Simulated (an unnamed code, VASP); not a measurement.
One calculation of TlCl, two programs

```
Tl Cl
1.0
     0.00000    3.21955    3.21955
     3.21955    0.00000    3.21955
     3.21955    3.21955    0.00000
Tl Cl
1 1
Direct
  0.00000 0.00000 0.00000
  0.50000 0.50000 0.50000
```

The cell comes from a database or a generator and needn't be the stable form of this composition.

Alike in both runs: task relaxation of cell and atoms; functional LDA; k mesh 8 × 8 × 8; occupations gaussian, width 0.02 eV; no spin polarisation.

```csv
,VASP,unnamed code
version,VASP 6.6.1,unnamed code
potentials or method,"VASP PAW LDA potentials, release 64 (Tl_d, Cl)","scalar-relativistic, plane waves, PAW"
plane-wave cutoff (eV),600,420
valence electrons in the cell,20,20
```

The unnamed code gave:

- gap on the k mesh at the Fermi level, each at its own relaxed structure (eV): 1.73
- relaxed volume (Å³/atom): 29.75
- relaxed cell length with the largest relative difference (Å): 4.382
- energy change over the relaxation (meV/atom): -32

Problem. Which values does VASP return?

Solution. gap on the k mesh at the Fermi level, each at its own relaxed structure (eV): 1.71; relaxed volume (Å³/atom): 29.82; relaxed cell length with the largest relative difference (Å): 4.386; energy change over the relaxation (meV/atom): -31.

Caveats: spin-orbit coupling is left out, which as a rule narrows the gap of such compounds by several tenths of an eV. A k mesh can miss the band edges.
